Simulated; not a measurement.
**TlAgI2: the band gap up the ladder of functionals**

An exercise on one series of results from a longer session: the logs are not shown, and one member is left open.

The runs shown are made with an electronic-structure code. PAW datasets, plane waves. (Simulation; spin polarisation is off.)

## Starting point

The cell was relaxed beforehand with r2SCAN+rVV10.

The symmetry is I4/mcm (No. 140, tetragonal); a = 8.278 Å, c = 7.681 Å in the conventional setting, 32.90 Å³ an atom. Around Tl lie 8 I at 3.59 Å and 2 Tl at 3.84 Å; around Ag lie 4 I at 2.87 Å; around I lie 2 Ag at 2.87 Å and 4 Tl at 3.59 Å.

As a file:

Space group I4/mcm (No. 140). a = 8.278 Å, b = 8.278 Å, c = 7.681 Å, α = 90.00°, β = 90.00°, γ = 90.00°
```json
{"atom": "Tl", "site": "4a", "symmetry": "422", "x": "0.0000", "y": "0.0000", "z": "0.2500"}
{"atom": "Ag", "site": "4b", "symmetry": "-42m", "x": "0.5000", "y": "0.0000", "z": "0.2500"}
{"atom": "I", "site": "8h", "symmetry": "m.2m", "x": "0.1821", "y": "0.6821", "z": "0.0000"}
```

The first run:

input.yaml

```yaml
crystal:
  lattice:
    - [-4.1392108512, 4.1392108512, 3.8403909478]
    - [4.1392108512, -4.1392108512, 3.8403909478]
    - [4.1392108512, 4.1392108512, -3.8403909478]
  atoms:
    - { symbol: Tl, position: [0.25, 0.25, 0.0] }
    - { symbol: Tl, position: [0.75, 0.75, 0.0] }
    - { symbol: Ag, position: [0.25, 0.75, 0.5] }
    - { symbol: Ag, position: [0.75, 0.25, 0.5] }
    - { symbol: I, position: [0.6820588804, 0.1820588804, 0.8641177609] }
    - { symbol: I, position: [0.1820588804, 0.3179411196, 0.5] }
    - { symbol: I, position: [0.3179411196, 0.8179411196, 0.1358822391] }
    - { symbol: I, position: [0.8179411196, 0.6820588804, 0.5] }
kpoints:
  mp_grid: { grid: [4, 4, 4] }
  band_path:
    path:
      - [[0.0, 0.0, 0.0], [-1.42716641587e-17, 1.42716641587e-17, 0.5], [-0.5, 0.5, 0.5], [0.0, 0.0, 0.0], [0.4652066977799, 0.4652066977799, -0.4652066977799]]
      - [[-0.4652066977799, 0.5347933022201, 0.4652066977799], [-0.5, 0.5, 0.5]]
      - [[-1.42716641587e-17, 1.42716641587e-17, 0.5], [0.25, 0.25, 0.25], [-4.494513636736e-18, 0.5, 4.494513636736e-18], [0.0, 0.0, 0.0]]
    npoints: 10
hamiltonian:
  xc: pbe
scf:
  occupations: { method: fermi_dirac, width: 0.02 }
  n_extra_bands: 6
output:
  forces: true
  stress: true
  eigenvalues: true
```

Run with:

```bash
$ dft run input.yaml --threads 2 --pin off --max-ram 29491MiB --backend cpu --events-out ev --progress --plain --runs-dir out
```

Steps of the session up to this table: PBE bands along the symmetry lines; r2SCAN at the same geometry; HSE06 at the same geometry; Single point with PBE+SOC; PBE0.

One of the session's tables, all rows but one given; the rest of the session is left out.

| level | gap (eV) |
| --- | --- |
| PBE | 1.43 |
| r2SCAN | 1.81 |
| HSE06 | ? |
| PBE+SOC | 1.15 |
| PBE0 | 2.65 |

Estimate the missing values for HSE06.

The run gave: gap (eV): 2.03. In the column «gap (eV)» it lies between r2SCAN (1.81) and PBE0 (2.65).

PBE+SOC gives the least gap, 1.15 eV, and PBE0 the largest, 2.65 eV. Against HSE06, PBE is short by 0.60 eV, at 71 % of it, and r2SCAN 89 %. PBE0 lies 0.62 eV above HSE06, which differs from it by screening the long-range exchange.

Caveats from the session: Warnings in the runs' records: stress scf threshold loose, stress exchange threshold loose.

Timing: 5 timed runs behind this (inputs of 8 atoms) needed 16 s to 2.5 min of wall time each (median 18 s), on 2 threads of AMD EPYC 7R13 (Zen 3), plus one NVIDIA H100 GPU for 3 of the runs. Of these: r2SCAN single point, 16 s on 2 threads; PBE band structure, 18 s on 2 threads; HSE06 single point, 2.3 min on one NVIDIA H100 GPU, with 2 threads; PBE0 single point, 2.5 min on one NVIDIA H100 GPU, with 2 threads. Each time covers all that its run computed. The hosts were shared, and the program was a development build.
